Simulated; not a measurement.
# Ga2Cu under changes of volume

One of the cells (15.588 Å³/atom); the others are scaled copies at fixed shape and fractional positions:

```xyz
3
Lattice="2.8300 0.0000 0.0000 0.0000 2.8300 0.0000 0.0000 0.0000 5.8390" Properties=species:S:1:pos:R:3 pbc="T T T"
Ga    1.4150    1.4150    4.1165
Ga    1.4150    1.4150    1.7225
Cu    0.0000    0.0000    0.0000
```

| Item | Value |
| --- | --- |
| Program | unnamed code |
| Functional | PBE |
| Potentials or basis | built-in PAW |
| Cutoff | 420 eV (not typed: the program's choice for these potentials) |
| k mesh | 9 × 9 × 5 |
| Occupations | fermi-dirac, width 0.05 eV |
| Spin | no spin polarisation |

```csv
volume (Å³/atom),energy over the lowest point (meV/atom),pressure (GPa),largest force (eV/Å)
14.653,?,?,?
14.964,13.38,5.3,0.975
15.276,5.13,3.2,0.956
15.588,0.81,1.3,0.938
15.900,0.00,-0.4,0.921
16.212,2.33,-1.9,0.905
16.523,7.48,-3.3,0.889
```

Question: What does the run at 14.653 Å³/atom give?

Answer: Energy over the lowest point 25.98 meV/atom; pressure 7.7 GPa; largest force 0.996 eV/Å.

Worked out: A Birch-Murnaghan fit of order 3 (a polynomial in V^(-2/3)) to the other rows has its minimum at 15.82 Å³/atom with B0 = V·E''(V) = 84 GPa and B' = 4.5 at fixed shape and positions, which overstates the stiffness. It gives 25.95 meV/atom at 14.653 Å³/atom, against the run's 25.98, and -dE/dV = 7.7 GPa, against 7.7.

Energies are extrapolated to zero smearing.

Timing: 7 timed runs behind this (PBE single point; inputs of 3 atoms) took 1.8 to 2.4 s of wall time each (median 1.9 s), on 2 threads of Arm Neoverse V1. Launch command: `dft run input.yaml --threads 2 --pin off --max-ram 5120MiB --backend cpu --events-out ev --progress --plain --runs-dir out`. The hosts were shared, and the program was a development build.
